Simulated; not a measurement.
# Ti2O (P-3m1): further runs

Aim: see how the results for Ti2O move with the level of theory and the settings. Levels: RPBE, revPBE. Tasks: band structure.

Everything below comes from runs of the program. Logs are shortened: lines on timing, memory, paths and dates and some standing lists are left out, and cuts for length are marked.

## Step 1: Starting point

It takes space group P-3m1 (No. 164, trigonal). Conventional cell: a = 2.919 Å, b = 2.919 Å, c = 4.713 Å, α = 90.00°, β = 90.00°, γ = 120.00°. Ti (site symmetry 3m) has 3 O at 2.14 Å as nearest neighbours. O (site symmetry -3m) is surrounded by 6 Ti at 2.14 Å.

## Step 2: Band structure, RPBE

input.yaml reads:

```yaml
crystal:
  lattice:
    - [2.9194, 0.0, 0.0]
    - [-1.4597, 2.5282745638, 0.0]
    - [0.0, 0.0, 4.713]
  atoms:
    - { symbol: Ti, position: [0.3333333333, 0.6666666667, 0.72126] }
    - { symbol: Ti, position: [0.6666666667, 0.3333333333, 0.27874] }
    - { symbol: O, position: [0.0, 0.0, 0.0] }
hamiltonian:
  xc: rpbe
  pseudopotentials: { kind: paw }
kpoints:
  mp_grid: { grid: [10, 10, 6] }
  band_path:
    path:
      - [[0.0, 0.0, 0.0], [0.5, 0.0, 0.0], [0.3333333333, 0.3333333333, 0.0], [0.0, 0.0, 0.0], [0.0, 0.0, 0.5], [0.5, 0.0, 0.5], [0.3333333333, 0.3333333333, 0.5], [0.0, 0.0, 0.5]]
      - [[0.5, 0.0, 0.5], [0.5, 0.0, 0.0]]
      - [[0.3333333333, 0.3333333333, 0.0], [0.3333333333, 0.3333333333, 0.5]]
    npoints: 14
scf:
  occupations: { method: fermi_dirac, width: 0.05 }
  n_extra_bands: 7
output:
  forces: true
  stress: true
  eigenvalues: true
  fatbands: true
  write_density: true
  write_potential: true
  elf: true
  volumetric_format: npy
```

Potentials or basis: built-in PAW.

Launch:

```console
$ dft run input.yaml --threads 2 --pin off --max-ram 5632MiB --backend cpu --events-out ev --progress --plain --runs-dir out
```

What it wrote:

```text
Warning: RAYON_NUM_THREADS=2 ignored (pool sized by the plan → 2); use --threads N
scf.n_extra_bands = 7 over 15 filled bands (N_el = 30.0): the run solves 22 bands
Engine: dft, x86_64-unknown-linux-gnu
Pseudopotentials: kind: paw
Pseudopotential: Ti, paw, valence charge 12, recommended cutoff 420 eV (normal), Ti.paw
Pseudopotential: O, paw, valence charge 6, recommended cutoff 420 eV (normal), O.paw
Functional definition: RPBE
  parameter kappa = 0.804
  parameter beta = 0.06672455060314922
  exchange = rpbe_x(kappa = kappa, mu = beta*pi^2/3)
  correlation = pbe_c(beta = beta)
Crystal: 3 atoms, lattice volume = 34.787 Å³
Basis set: ecut = 420 eV, 687 PW (Γ), exchange–correlation on 40×40×64 points (8 copies of the dense FFT grid, shifted against one another)
Bands: 22, of which v1, the nominal top of the filled ones, is band 15 counted from 1 (14 counted from 0)
Symmetry: 12 space group operations
Space group: P-3m1 (ITA 164), of the structure as read, at distance tolerance 3.3e-5 Å
k-points: 72 of 600
Non-local potential: Ti, projectors of the file, l = 0: 3, l = 1: 2, l = 2: 3, l = 3: 1
Non-local potential: O, projectors of the file, l = 0: 2, l = 1: 2, l = 2: 1
PAW form: soft (Blöchl's): semilocal exchange-correlation on the pseudo side does not see the compensation charge
PAW frozen core: Ti, regenerated for the run's functional, and the local potential with it (the file was generated under x = pbe(κ = 0.804, μ = 0.2195149727645171), c = pbe(β = 0.06672455060314922))
PAW frozen core: O, regenerated for the run's functional, and the local potential with it (the file was generated under x = pbe(κ = 0.804, μ = 0.2195149727645171), c = pbe(β = 0.06672455060314922))
PAW one-centre angular grid: Ti, 590 points (default); XC on 64 Gauss nodes
PAW one-centre angular grid: O, 110 points (default); XC on 64 Gauss nodes
Initial density: superposition of atomic densities (neutral atoms: chi_scale 0, normalization atom), corrected by the library's trained network
Initial wavefunctions: pseudopotential atomic-orbital guess
Functional: x = rpbe, c = pbe(β = 0.06672455060314922)
SCF iter   1: F=—  HF=-5579.842483 eV  |F-HF|=—  |Δ(HF+E_count)|=         —  Δρ=8.47e-3  dr2=2.92e-2  ethr=1.77e-3  ⟨swp⟩=4.5  Hψ=6056  notcnv=0  defer=4
preconditioner: auto → none  [metal: Δε(μ)=0.079 eV  Ē_g=8.802 eV  σ=0.050 eV  W_gap=0.38  n_scr=8 (ndim 8)  ℏωp=23.6 eV  f_vac=0.000  D(μ)=0.83/eV (n_scr^D=2)  sad-step TF]
SCF iter   2: F=—  HF=-5579.840271 eV  |F-HF|=—  |Δ(HF+E_count)|=   2.21e-3  Δρ=5.20e-3  dr2=1.47e-2  ethr=9.72e-5  ⟨swp⟩=1.0  Hψ=2160  notcnv=0  defer=7
SCF iter   3: F=—  HF=-5579.838107 eV  |F-HF|=—  |Δ(HF+E_count)|=   2.16e-3  Δρ=1.75e-3  dr2=1.79e-3  ethr=4.92e-5  ⟨swp⟩=2.0  Hψ=2491  notcnv=0  defer=7
SCF iter   4: F=—  HF=-5579.837632 eV  |F-HF|=—  |Δ(HF+E_count)|=   4.76e-4  Δρ=5.04e-4  dr2=1.25e-4  ethr=5.96e-6  ⟨swp⟩=2.0  Hψ=2258  notcnv=0  defer=7
SCF iter   5: F=—  HF=-5579.837603 eV  |F-HF|=—  |Δ(HF+E_count)|=   2.83e-5  Δρ=1.17e-4  dr2=4.74e-6  ethr=4.18e-7  ⟨swp⟩=2.8  Hψ=2324  notcnv=0  defer=7
SCF iter   6: F=—  HF=-5579.837643 eV  |F-HF|=—  |Δ(HF+E_count)|=   4.02e-5  Δρ=3.21e-5  dr2=1.80e-7  ethr=1.58e-8  ⟨swp⟩=2.0  Hψ=2116  notcnv=0  defer=8
SCF iter   7: F=-5579.837644 eV  HF=-5579.837644 eV  |F-HF|=4.20e-9  |Δ(HF+E_count)|=   5.39e-8  Δρ=4.32e-6  dr2=2.42e-9  ethr=3.33e-10  ⟨swp⟩=9.6  Hψ=8602  notcnv=0
SCF 1 converged in 7 iterations: F = -5579.837644 eV  dr2 = 2.42e-9
NSCF: frozen V_eff on 129 k-points
SCF converged after 7 iterations
Free energy (F): -5579.837644 eV
Harris-Foulkes:  -5579.837644 eV  (|F-HF|=4.20e-9)
Internal energy: -5579.830560 eV  (E = F + TS)
E sigma→0 (E₀):  -5579.834102 eV
Entropy (-TS):   -0.007084 eV (-2.361 meV/atom)
Fermi energy:    16.261272 eV
--- Per-component energies (eV) ---
  E_band       = -233.486087
  E_kinetic    = 727.581307
  E_local      = -1664.071243  (includes V_loc(G=0)·N_el)
  E_nonlocal   = 60.174390
  E_hartree    = 680.701849
  E_xc         = -272.496813
  E_vxc        = -342.521607  (∫ρ·V_xc dr)
  E_paw        = -2263.242000  (= ΣΔE_a)
  E_vpaw       = -376.054886  (= ΣTr[D̂ρ^β])
  E_aug_tail   = 0.002631  (compensation charges beyond the density's cutoff)
  E_ewald      = -2848.355238
  E_core_change = -0.125441  (= ΣΔE_core)
  E_smearing   = -0.007084  (= −TS)
  E_closure    = -0.000000  (closes the sum)
  Σ components = -5579.837644   (vs F -5579.837644, Δ=0.00e0)
--- Forces (eV/Å), atoms counted from 1 ---
  atom   1  Ti     0.00000000    -0.00000000     0.98663025
  atom   2  Ti    -0.00000000     0.00000000    -0.98663025
  atom   3  O      0.00000000     0.00000000     0.00000000
  max |Σ_I F_I| component: 3.94e-31 eV/Å
--- Stress (GPa, compression-positive) ---
       14.480979       0.000000       0.000000
        0.000000      14.480979      -0.000000
        0.000000       0.000000      21.105090
  P = ⅓ Tr σ = 16.6890 GPa (166.890 kbar)
--- Band table (eV; the first three rows and the last of 72) ---
  k-point 0: bands = ["-41.0158", "-40.8360", "-17.6851", "-16.9132", "-16.9132", "-16.8017", "-16.7886", "-16.7886", "-4.9294", "8.6570", "10.4917", "10.4917", "12.5069", "15.8077", "16.6522", "16.7188", "16.7188", "17.2025", "17.2025", "17.6517", "17.6517", "20.4214"]
  k-point 1: bands = ["-41.0089", "-40.8431", "-17.6346", "-16.9101", "-16.9101", "-16.8591", "-16.7917", "-16.7917", "-4.9106", "8.5198", "10.4681", "10.4681", "12.8354", "15.5205", "16.6726", "16.6726", "16.9736", "17.2199", "17.2199", "17.9276", "17.9276", "20.1615"]
  k-point 2: bands = ["-40.9928", "-40.8596", "-17.5010", "-17.0064", "-16.9033", "-16.9033", "-16.7984", "-16.7984", "-4.8729", "8.2796", "10.4215", "10.4215", "13.5948", "15.0585", "16.4644", "16.4644", "17.4414", "17.7233", "17.7233", "18.2822", "18.2822", "19.4896"]
  k-point 71: bands = ["-40.8423", "-40.8278", "-17.4394", "-17.4384", "-17.2865", "-17.1752", "-16.9050", "-16.8847", "-4.3821", "8.5345", "8.9503", "9.3997", "14.6099", "15.3502", "15.3599", "17.4748", "17.5835", "18.1251", "19.0403", "19.1293", "19.6215", "19.7001"]
```

Run time: 4.7 s. Hardware: 2 threads of Intel Xeon at 2.70GHz, shared host; peak memory 0.38 GiB.

What came out:

| Property | Result |
| --- | --- |
| Free energy | -5579.8376 eV |
| Pressure | 16.7 GPa |
| Largest force | 0.987 eV/Å |
| Band gap on the k mesh | none (metal or under the smearing width) |

Forces in eV/Å, atoms in the order of the input:
```
Ti   0.000  0.000  0.987
Ti   0.000  0.000 -0.987
O    0.000  0.000  0.000
```

Levels at the corners of the path, in eV from the Fermi level:
```tsv
point	band 11	band 12	band 13	band 14	band 15	band 16	band 17	band 18	band 19	band 20
Γ	-5.77	-5.77	-3.75	-0.45	0.39	0.46	0.46	0.94	0.94	1.39
M	-6.92	-6.30	-2.82	-1.42	-0.50	1.25	1.68	2.97	3.08	3.12
K	-7.47	-6.76	-2.01	-1.27	-1.27	1.55	1.55	2.05	2.49	2.93
Γ	-5.77	-5.77	-3.75	-0.45	0.39	0.46	0.46	0.94	0.94	1.39
A	-5.86	-5.86	-2.03	-1.64	0.11	0.11	1.41	1.97	1.97	2.34
L	-6.95	-6.19	-1.62	-1.45	-0.66	-0.41	0.82	2.96	3.07	3.23
H	-7.55	-6.86	-1.66	-0.88	-0.88	1.43	1.43	1.69	2.82	2.82
A	-5.86	-5.86	-2.03	-1.64	0.11	0.11	1.41	1.97	1.97	2.34
L	-6.95	-6.19	-1.62	-1.45	-0.66	-0.41	0.82	2.96	3.07	3.23
M	-6.92	-6.30	-2.82	-1.42	-0.50	1.25	1.68	2.97	3.08	3.12
K	-7.47	-6.76	-2.01	-1.27	-1.27	1.55	1.55	2.05	2.49	2.93
H	-7.55	-6.86	-1.66	-0.88	-0.88	1.43	1.43	1.69	2.82	2.82
```

Caveat: so large a pressure means that the cell lies far from this level's equilibrium, or that cutoff or potentials fall short; the pressure holds a Pulay correction of +0.3 GPa for the finite cutoff; semilocal functionals often make such compounds metallic where correlation or magnetic order opens a gap, which also shifts bond lengths; the PAW data sets come from PBE, with cores solved anew for the run's functional, which leaves a small shift of forces and pressure.

## Step 3: Band structure, revPBE

input.yaml, as its differences from that of step 2:

```diff
@@ -10,3 +10,3 @@
 hamiltonian:
-  xc: rpbe
+  xc: revpbe
   pseudopotentials: { kind: paw }
@@ -27,3 +27,3 @@
   eigenvalues: true
-  fatbands: true
+  fatbands: false
   write_density: true
```

Potentials or basis: built-in PAW.

Launch:

```console
$ dft run input.yaml --threads 2 --pin off --max-ram 5632MiB --backend cpu --events-out ev --progress --plain --runs-dir out
```

It took 4.5 s on 2 threads of Intel Xeon at 2.70GHz, shared host; peak memory 0.37 GiB.

It converged, with:

- Free energy: -5576.9121 eV
- Pressure: 15.4 GPa
- Largest force: 1.020 eV/Å
- Band gap on the k mesh: none (metal or under the smearing width)

Forces in eV/Å, atoms in the order of the input:
```
Ti   0.000  0.000  1.020
Ti   0.000  0.000 -1.020
O    0.000  0.000  0.000
```

Stress tensor (GPa, compression positive):
```
13.23  0.00  0.00
 0.00 13.23  0.00
 0.00  0.00 19.68
```

Levels at the corners of the path, in eV from the Fermi level:
| point | band 12 | band 13 | band 14 | band 15 | band 16 | band 17 | band 18 | band 19 |
| --- | --- | --- | --- | --- | --- | --- | --- | --- |
| Γ | -5.77 | -3.74 | -0.45 | 0.39 | 0.46 | 0.46 | 0.94 | 0.94 |
| M | -6.29 | -2.82 | -1.41 | -0.50 | 1.25 | 1.68 | 2.98 | 3.08 |
| K | -6.76 | -2.01 | -1.26 | -1.26 | 1.55 | 1.55 | 2.05 | 2.49 |
| Γ | -5.77 | -3.74 | -0.45 | 0.39 | 0.46 | 0.46 | 0.94 | 0.94 |
| A | -5.86 | -2.02 | -1.63 | 0.11 | 0.11 | 1.41 | 1.97 | 1.97 |
| L | -6.19 | -1.61 | -1.44 | -0.65 | -0.41 | 0.82 | 2.96 | 3.07 |
| H | -6.85 | -1.65 | -0.87 | -0.87 | 1.43 | 1.43 | 1.69 | 2.82 |
| A | -5.86 | -2.02 | -1.63 | 0.11 | 0.11 | 1.41 | 1.97 | 1.97 |
| L | -6.19 | -1.61 | -1.44 | -0.65 | -0.41 | 0.82 | 2.96 | 3.07 |
| M | -6.29 | -2.82 | -1.41 | -0.50 | 1.25 | 1.68 | 2.98 | 3.08 |
| K | -6.76 | -2.01 | -1.26 | -1.26 | 1.55 | 1.55 | 2.05 | 2.49 |
| H | -6.85 | -1.65 | -0.87 | -0.87 | 1.43 | 1.43 | 1.69 | 2.82 |

Caveat: so large a pressure means that the cell lies far from this level's equilibrium, or that cutoff or potentials fall short; the pressure holds a Pulay correction of +0.3 GPa for the finite cutoff; semilocal functionals often make such compounds metallic where correlation or magnetic order opens a gap, which also shifts bond lengths; the PAW data sets come from PBE, with cores solved anew for the run's functional, which leaves a small shift of forces and pressure; forces of over 1 eV/Å show positions far from the minimum, so gaps and moduli don't describe the material at rest.
